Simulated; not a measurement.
Runs of the program on BPO4. Symmetry: I-4, No. 82, tetragonal system. The conventional cell has a = 4.332 Å, b = 4.332 Å, c = 6.640 Å, α = 90.00°, β = 90.00°, γ = 90.00°. P (site symmetry -4) is surrounded by 4 O at 1.54 Å. O (site symmetry 1) is surrounded by 1 B at 1.44 Å and 1 P at 1.54 Å. Around B (site symmetry -4) lie 4 O at 1.44 Å.

| task | level | cell | cutoff (eV) | points for each segment of the path | gap on the mesh (eV) | pressure (GPa) | relaxed volume (Å³/atom) | largest force (eV/Å) |
| --- | --- | --- | --- | --- | --- | --- | --- | --- |
| relaxation of cell and atoms | LDA | relaxed | 420 | - | 7.45 | 0.0 | (c) | - |
| relaxation of cell and atoms | r2SCAN | relaxed | 500 | - | (a) | 0.0 | 10.51 | 0.01 |
| relaxation of cell and atoms | PBEsol | relaxed | 420 | - | 7.34 | 0.0 | 10.64 | - |
| band structure | r2SCAN | as given | 500 | 14 | 8.21 | 1.9 | - | (b) |

Alike in all rows: potentials or basis built-in PAW; no spin polarisation; k mesh 9 × 9 × 9; smearing fermi-dirac 0.05 eV.

Estimate the missing entries.

(a) 8.27; (b) 1.59; (c) 10.26.

Caveats: the PAW data sets come from PBE, with cores solved anew for the run's functional, which leaves a small shift of forces and pressure; odd divisions of the mesh miss points on the zone boundary, where band edges often lie, so the gap on the mesh can be too wide (some runs); the plane-wave basis is chosen anew once the cell has moved, so the energies of steps on either side of that aren't comparable (some runs); forces of over 1 eV/Å show positions far from the minimum, so gaps and moduli don't describe the material at rest (some runs).

A k mesh can miss the band edges.

Runs at the PBE level aren't shown here.

Wall times with 6 atoms in the input: r2SCAN band structure, 78 s; PBEsol cell relaxation, 2.6 min; LDA cell relaxation, 2.7 min; r2SCAN cell relaxation, 4 min. They ran on 2 threads of Intel Xeon at 2.5 GHz (Skylake/Cascade Lake). Launch command: `dft run input.yaml --threads 2 --pin off --max-ram 5632MiB --backend cpu --events-out ev --progress --plain --runs-dir out`. This isn't a like-for-like benchmark. The hosts were shared, and the program was a development build.
